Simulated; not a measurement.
# Y (P6_3/mmc): further runs

Runs on Y. Level: r2SCAN. Tasks: relaxation of cell and atoms.

Program: an electronic-structure code. These are calculated values, not measurements. Logs are shortened: lines on timing, memory, paths and dates and some standing lists are left out, and cuts for length are marked.

## 1. The crystal as given

Symmetry: P6_3/mmc, No. 194, hexagonal system. The conventional cell has a = 3.647 Å, b = 3.647 Å, c = 5.731 Å, α = 90.00°, β = 90.00°, γ = 120.00°. Around Y (site symmetry -6m2) lie 12 Y at 3.56 to 3.65 Å.

## 2. Relaxation of cell and atoms, r2SCAN, target pressure 10 GPa, at which the enthalpy is minimised

Input file input.yaml:

```yaml
crystal:
  lattice:
    - [3.6474, 0.0, 0.0]
    - [-1.8237, 3.1587410578, 0.0]
    - [0.0, 0.0, 5.7306]
  atoms:
    - { symbol: "Y", position: [0.6666666667, 0.3333333333, 0.75] }
    - { symbol: "Y", position: [0.3333333333, 0.6666666667, 0.25] }
hamiltonian:
  xc: r2scan
  pseudopotentials: { kind: paw }
kpoints:
  mp_grid: { grid: [8, 8, 5] }
scf:
  occupations: { method: fermi_dirac, width: 0.05 }
output:
  forces: true
  stress: true
  eigenvalues: true
relax:
  f_tol: 0.01
  max_steps: 40
  cell: { stress_tol: 0.05, p_target: 10.0 }
```

Potentials or basis: built-in PAW.

Run with:

```sh
$ dft run input.yaml --threads 2 --pin off --max-ram 5632MiB --backend cpu --events-out ev --progress --plain --runs-dir out
```

The log of the run:

```text
Warning: RAYON_NUM_THREADS=2 ignored (pool sized by the plan → 2); use --threads N
Engine: dft, aarch64-unknown-linux-gnu
Pseudopotentials: kind: paw
Pseudopotential: Y, paw, valence charge 11, recommended cutoff 500 eV (meta_gga), Y.paw
Functional definition: r2SCAN
  parameter k0 = 0.174
  parameter k1 = 0.065
  parameter a1 = 4.9479
  exchange = r2scan_x(k0 = k0, k1 = k1, a1 = a1)
  correlation = r2scan_c
Crystal: 2 atoms, lattice volume = 66.023 Å³
Basis set: ecut = 500 eV, 1701 PW (Γ), exchange–correlation on 108×108×180 points (64 copies of the dense FFT grid, shifted against one another)
Bands: 15, of which v1, the nominal top of the filled ones, is band 11 counted from 1 (10 counted from 0)
Symmetry: 24 space group operations
Space group: P63/mmc (ITA 194), of the structure as read, at distance tolerance 4.0e-5 Å
k-points: 30 of 320
Non-local potential: Y, projectors of the file, l = 0: 3, l = 1: 2, l = 2: 2, l = 3: 1
PAW form: soft (Blöchl's): semilocal exchange-correlation on the pseudo side does not see the compensation charge
PAW frozen core: Y, regenerated for the run's functional (the file was generated under x = pbe(κ = 0.804, μ = 0.2195149727645171), c = pbe(β = 0.06672455060314922))
PAW one-centre angular grid: Y, 590 points (default); XC on 160 Gauss nodes
Initial density: superposition of atomic densities (neutral atoms: chi_scale 0, normalization atom), corrected by the library's trained network
Initial wavefunctions: pseudopotential atomic-orbital guess
Functional: x = r2scan, c = r2scan; τ floored in thin density (d = 2e-4 eV/Å³)
SCF iter   1: F=—  HF=-7719.362746 eV  |F-HF|=—  |Δ(HF+E_count)|=         —  Δρ=5.16e-3  dr2=1.64e-2  dr2_τ=3.26e-3  ethr=1.77e-3  ⟨swp⟩=4.4  Hψ=2009  notcnv=0
preconditioner: auto → Kerker (q_TF=auto, 2.272 Å⁻¹)  [metal: Δε(μ)=0.032 eV  Ē_g=2.751 eV  σ=0.050 eV  W_gap=0.15  n_scr=22 (ndim 8)  ℏωp=11.2 eV  f_vac=0.000  D(μ)=4.88/eV (n_scr^D=54)]
SCF iter   2: F=—  HF=-7719.414948 eV  |F-HF|=—  |Δ(HF+E_count)|=   5.22e-2  Δρ=3.46e-3  dr2=7.82e-3  dr2_τ=2.07e-4  ethr=7.48e-5  ⟨swp⟩=2.2  Hψ=1065  notcnv=0
SCF iter   3: F=—  HF=-7719.416411 eV  |F-HF|=—  |Δ(HF+E_count)|=   1.46e-3  Δρ=5.40e-4  dr2=1.71e-4  dr2_τ=5.06e-5  ethr=3.56e-5  ⟨swp⟩=2.1  Hψ=804  notcnv=0
SCF iter   4: F=—  HF=-7719.416608 eV  |F-HF|=—  |Δ(HF+E_count)|=   1.97e-4  Δρ=1.74e-4  dr2=1.32e-5  dr2_τ=1.05e-6  ethr=7.76e-7  ⟨swp⟩=2.0  Hψ=722  notcnv=0
SCF iter   5: F=—  HF=-7719.416606 eV  |F-HF|=—  |Δ(HF+E_count)|=   1.75e-6  Δρ=1.56e-5  dr2=6.11e-8  dr2_τ=4.45e-8  ethr=6.00e-8  ⟨swp⟩=2.2  Hψ=582  notcnv=0
SCF iter   6: F=-7719.416606 eV  HF=-7719.416606 eV  |F-HF|=3.74e-9  |Δ(HF+E_count)|=   3.26e-7  Δρ=3.26e-6  dr2=4.73e-9  dr2_τ=1.02e-9  ethr=2.78e-10  ⟨swp⟩=2.3  Hψ=1670  notcnv=0
SCF 1 converged in 6 iterations: F = -7719.416606 eV  dr2 = 4.73e-9
relax step   1: F+E_penalty+E_count = -7719.41660648 eV  Δ(F+E_penalty+E_count) = +0.000e0 eV  max|allowed force component| = 6.014e-17 eV/Å  Δτ_max = 0.0000 Å  P = +0.695 GPa  Ω = 66.023 Å³  (6 SCF iters, dr2 threshold 1.00e-7 eV, accepted)
Crystal: 2 atoms, lattice volume = 57.333 Å³
Basis set: ecut = 500 eV, 1459 PW (Γ), exchange–correlation on 108×108×180 points (64 copies of the dense FFT grid, shifted against one another)
Initial density: handed on by an earlier stage of this run
Initial wavefunctions: those handed on with the density
iter 1 solved again at ethr=1.57e-5 eV; its pass at ethr=3.10e-3 eV (dr2=3.45e-3 eV) is discarded
SCF iter   1: F=—  HF=-7718.741072 eV  |F-HF|=—  |Δ(HF+E_count)|=         —  Δρ=3.41e-3  dr2=3.73e-3  dr2_τ=2.48e-1  ethr=1.57e-5  ⟨swp⟩=2.3  Hψ=3418  notcnv=0
preconditioner: auto → Kerker (q_TF=auto, 2.326 Å⁻¹)  [metal: Δε(μ)=0.008 eV  Ē_g=2.921 eV  σ=0.050 eV  W_gap=0.04  n_scr=10 (ndim 8)  ℏωp=12.0 eV  f_vac=0.000  D(μ)=4.77/eV (n_scr^D=54)]
SCF iter   2: F=—  HF=-7719.200553 eV  |F-HF|=—  |Δ(HF+E_count)|=   4.59e-1  Δρ=1.62e-3  dr2=6.80e-4  dr2_τ=4.94e-4  ethr=1.57e-5  ⟨swp⟩=3.0  Hψ=999  notcnv=0
SCF iter   3: F=—  HF=-7719.202038 eV  |F-HF|=—  |Δ(HF+E_count)|=   1.48e-3  Δρ=8.65e-4  dr2=2.18e-4  dr2_τ=1.43e-5  ethr=3.09e-6  ⟨swp⟩=2.9  Hψ=789  notcnv=0
SCF iter   4: F=—  HF=-7719.202298 eV  |F-HF|=—  |Δ(HF+E_count)|=   2.60e-4  Δρ=2.86e-4  dr2=2.55e-5  dr2_τ=4.11e-6  ethr=9.90e-7  ⟨swp⟩=2.4  Hψ=663  notcnv=0
[... 15 lines left out ...]
Crystal: 2 atoms, lattice volume = 55.309 Å³
iter 1 solved again at ethr=4.89e-8 eV; its pass at ethr=3.10e-3 eV (dr2=1.07e-5 eV) is discarded
SCF iter   1: F=—  HF=-7719.090001 eV  |F-HF|=—  |Δ(HF+E_count)|=         —  Δρ=1.45e-4  dr2=7.65e-6  dr2_τ=1.79e-4  ethr=4.89e-8  ⟨swp⟩=3.6  Hψ=3268  notcnv=0
preconditioner: auto → Kerker (q_TF=auto, 2.340 Å⁻¹)  [metal: Δε(μ)=0.033 eV  Ē_g=2.983 eV  σ=0.050 eV  W_gap=0.16  n_scr=10 (ndim 8)  ℏωp=12.2 eV  f_vac=0.000  D(μ)=4.76/eV (n_scr^D=54)]
SCF iter   2: F=—  HF=-7719.090451 eV  |F-HF|=—  |Δ(HF+E_count)|=   4.50e-4  Δρ=4.46e-5  dr2=6.16e-7  dr2_τ=4.55e-7  ethr=3.48e-8  ⟨swp⟩=2.0  Hψ=794  notcnv=0
SCF iter   3: F=—  HF=-7719.090451 eV  |F-HF|=—  |Δ(HF+E_count)|=   4.24e-7  Δρ=2.76e-5  dr2=2.62e-7  dr2_τ=9.31e-9  ethr=9.09e-10  ⟨swp⟩=5.2  Hψ=1901  notcnv=0
SCF iter   4: F=-7719.090451 eV  HF=-7719.090451 eV  |F-HF|=5.01e-9  |Δ(HF+E_count)|=   2.90e-7  Δρ=4.54e-6  dr2=1.22e-8  dr2_τ=3.12e-10  ethr=9.09e-10  ⟨swp⟩=5.0  Hψ=1988  notcnv=0
SCF 4 converged in 4 iterations: F = -7719.090451 eV  dr2 = 1.22e-8
relax step   4: F+E_penalty+E_count = -7719.09045143 eV  Δ(F+E_penalty+E_count) = -1.223e-2 eV  max|allowed force component| = 1.249e-16 eV/Å  Δτ_max = 0.0000 Å  P = +9.992 GPa  Ω = 55.309 Å³  energy of the carried Pulay correction = +1.525e-3 eV  (4 SCF iters, dr2 threshold 2.00e-7 eV, accepted)
Basis set: ecut = 500 eV, 1411 PW (Γ), exchange–correlation on 108×108×160 points (64 copies of the dense FFT grid, shifted against one another)
Initial wavefunctions: pseudopotential atomic-orbital guess (no wavefunctions were taken with the density)
iter 1 solved again at ethr=1.62e-7 eV; its pass at ethr=3.10e-3 eV (dr2=3.56e-5 eV) is discarded
SCF iter   1: F=—  HF=-7719.089174 eV  |F-HF|=—  |Δ(HF+E_count)|=         —  Δρ=2.30e-4  dr2=2.78e-6  dr2_τ=2.99e-5  ethr=1.62e-7  ⟨swp⟩=3.0  Hψ=3319  notcnv=0
preconditioner: auto → Kerker (q_TF=auto, 2.340 Å⁻¹)  [metal: Δε(μ)=0.015 eV  Ē_g=2.984 eV  σ=0.050 eV  W_gap=0.07  n_scr=10 (ndim 8)  ℏωp=12.2 eV  f_vac=0.000  D(μ)=4.75/eV (n_scr^D=54)]
SCF iter   2: F=—  HF=-7719.089187 eV  |F-HF|=—  |Δ(HF+E_count)|=   1.29e-5  Δρ=1.21e-4  dr2=7.90e-7  dr2_τ=1.42e-6  ethr=1.26e-8  ⟨swp⟩=2.0  Hψ=777  notcnv=0
SCF iter   3: F=—  HF=-7719.089188 eV  |F-HF|=—  |Δ(HF+E_count)|=   6.91e-7  Δρ=5.06e-6  dr2=3.98e-9  dr2_τ=4.64e-9  ethr=3.59e-9  ⟨swp⟩=3.0  Hψ=785  notcnv=0
SCF iter   4: F=—  HF=-7719.089188 eV  |F-HF|=—  |Δ(HF+E_count)|=   3.18e-8  Δρ=1.12e-6  dr2=5.03e-10  dr2_τ=6.04e-11  ethr=1.81e-11  ⟨swp⟩=2.0  Hψ=793  notcnv=0
SCF iter   5: F=—  HF=-7719.089188 eV  |F-HF|=—  |Δ(HF+E_count)|=  3.53e-10  Δρ=2.02e-7  dr2=2.13e-11  dr2_τ=6.77e-12  ethr=2.29e-12  ⟨swp⟩=2.0  Hψ=777  notcnv=0
SCF iter   6: F=-7719.089188 eV  HF=-7719.089188 eV  |F-HF|=3.64e-12  |Δ(HF+E_count)|=  3.46e-11  Δρ=8.39e-8  dr2=3.03e-12  dr2_τ=3.15e-13  ethr=1.00e-12  ⟨swp⟩=5.0  Hψ=1672  notcnv=0
SCF 5 converged in 6 iterations: F = -7719.089188 eV  dr2 = 3.03e-12
relax step   5: F+E_penalty+E_count = -7719.08918788 eV  Δ(F+E_penalty+E_count) = +1.264e-3 eV  max|allowed force component| = 1.249e-16 eV/Å  Δτ_max = 0.0000 Å  P = +9.985 GPa  Ω = 55.309 Å³  stress off target by 3.26e-2 GPa  SCF on the basis re-selected at this cell (its energy is not comparable with the rows above)  (6 SCF iters)
basis re-selected at this cell: Δ(F+E_penalty+E_count) = +1.264e-3 eV, ΔP = -0.007 GPa vs the last step (what re-selecting the basis moved, of the pressure what is left beyond the Pulay correction that the steps carried, after the strain that the cell walked since its last selection, with what the two solves' SCF thresholds leave and, on support functions, any second-order correction that the steps lacked; it is no measure of the basis error at this ecutwfc). The dense FFT grid was sized anew with the basis: this SCF ran on 27×27×40 points, the steps before it on 27×27×45, so part of this shift can come from that change (see relax.cell in the input reference). This SCF's stress stands 3.26e-2 GPa from its target on what of the cell is left free (relax.cell.stress_tol is 5.00e-2 GPa) and its largest allowed force component is 1.25e-16 eV/Å (relax.f_tol is 1.00e-2 eV/Å): within both
SCF converged after 6 iterations
Free energy (F): -7719.089188 eV
Harris-Foulkes:  -7719.089188 eV  (|F-HF|=3.64e-12)
Internal energy: -7719.052285 eV  (E = F + TS)
E sigma→0 (E₀):  -7719.070736 eV
Entropy (-TS):   -0.036903 eV (-18.451 meV/atom)
Fermi energy:    11.451322 eV
--- Per-component energies (eV) ---
  E_band       = -207.356229
  E_kinetic    = 615.547681
  E_local      = -1098.879092  (includes V_loc(G=0)·N_el)
  E_nonlocal   = 100.932344
  E_hartree    = 348.443502
  E_xc         = -337.417758
  E_vxc        = -446.456941  (∫ρ·V_xc dr)
  E_paw        = -5683.798660  (= ΣΔE_a)
  E_vpaw       = -99.854240  (= ΣTr[D̂ρ^β])
  E_aug_tail   = 0.000006  (compensation charges beyond the density's cutoff)
  E_vtau       = 24.467001  (kinetic-family band-sum trace: ∫τ·v_τ [+ j·A + Jᵃ·Aᵃ] dr)
  E_ewald      = -1663.572402
  E_core_change = -0.307907  (= ΣΔE_core)
  E_smearing   = -0.036903  (= −TS)
  E_closure    = 0.000000  (closes the sum)
  Σ components = -7719.089188   (vs F -7719.089188, Δ=0.00e0)
--- Forces (eV/Å), atoms counted from 1 ---
  atom   1  Y      0.00000000     0.00000000    -0.00000000
  atom   2  Y     -0.00000000    -0.00000000     0.00000000
  max |Σ_I F_I| component: 2.78e-17 eV/Å
--- Stress (GPa, compression-positive) ---
        9.967397      -0.000000       0.000000
       -0.000000       9.967397       0.000000
        0.000000       0.000000      10.019334
  P = ⅓ Tr σ = 9.9847 GPa (99.847 kbar)
--- Band table (eV; the first three rows and the last of 30) ---
  k-point 0: bands = ["-32.3094", "-32.1428", "-12.2354", "-11.3510", "-11.3510", "-11.1959", "-11.1959", "-11.1469", "6.3666", "9.2928", "12.9738", "13.5635", "13.5635", "14.0471", "14.4089"]
  k-point 1: bands = ["-32.2937", "-32.1590", "-12.1392", "-11.3363", "-11.3363", "-11.2597", "-11.2108", "-11.2108", "6.6952", "9.1913", "12.6219", "13.4220", "13.4220", "13.7105", "14.1239"]
  k-point 2: bands = ["-32.2525", "-32.2011", "-11.8803", "-11.5451", "-11.2978", "-11.2978", "-11.2499", "-11.2499", "7.5671", "8.6026", "12.4226", "12.9619", "13.3830", "13.3830", "13.6510"]
  k-point 29: bands = ["-32.1432", "-32.1362", "-12.0334", "-12.0007", "-11.7446", "-11.6409", "-11.3554", "-11.3195", "10.3364", "10.6289", "11.4086", "11.4837", "12.1983", "12.2699", "14.5622"]
--- Relaxed structure (4 steps of the walk, 4 accepted, 1 SCFs on fresh bases) ---
  F+E_penalty+E_count = -7719.08918788 eV   max|allowed force component| = 1.249e-16 eV/Å   (the final SCF, on the basis selected at the relaxed cell)
  cell:  # Å, volume = 55.3091 Å³
    - [3.446403769678094, 6.836263496071309e-33, 2.3173774562953594e-34]
    - [-1.723201884839047, 2.984673216239683, -6.82823098438168e-18]
    - [3.640939642202437e-34, -1.2387802533765702e-17, 5.376918103416589]
  atoms:
    - { symbol: Y, position: [0.6666666666666666, 0.3333333333333332, 0.7499999999999999] }
    - { symbol: Y, position: [0.3333333333333332, 0.6666666666666664, 0.24999999999999997] }
```

It took 9.6 s on 2 threads of Arm Neoverse V2, shared host; peak memory 0.48 GiB.

What came out:

```yaml
Free_energy: -7719.0892 eV
Relaxed_volume: 27.65 Å³/atom
Relaxed_cell: a = 3.446 Å, b = 3.446 Å, c = 5.377 Å, α = 90.00°, β = 90.00°, γ = 120.00°
Space_group_after_relaxing_to_0.05_Å: P6_3/mmc (No. 194)
Energy_change_on_relaxing_the_enthalpy_is_what_falls: +163.7 meV/atom
Ionic_steps: 5
Pressure_after_relaxing: 10.0 GPa
Band_gap_on_the_k_mesh: none (metal or under the smearing width)
```

The path:
```
step  energy change (eV)  largest force (eV/Å)  volume (Å³)
   1              0.0000                0.0000        66.02
   2              0.2143                0.0000        57.33
   3              0.3384                0.0000        55.12
   4              0.3262                0.0000        55.31
   5              0.3274                0.0000        55.31
```

Final structure:
```yaml
crystal:
  lattice:
    - [3.44640, 0.00000, 0.00000]
    - [-1.72320, 2.98467, 0.00000]
    - [0.00000, 0.00000, 5.37692]
  atoms:
    - { symbol: Y, position: [0.66667, 0.33333, 0.75000] }
    - { symbol: Y, position: [0.33333, 0.66667, 0.25000] }
```

Caveat: the volume moved by over 15 %; the plane-wave basis is chosen anew once the cell has moved, so the energies of steps on either side of that aren't comparable; the PAW data sets come from PBE, with cores solved anew for the run's functional, which leaves a small shift of forces and pressure.

(Continued in part 2 of 2.)
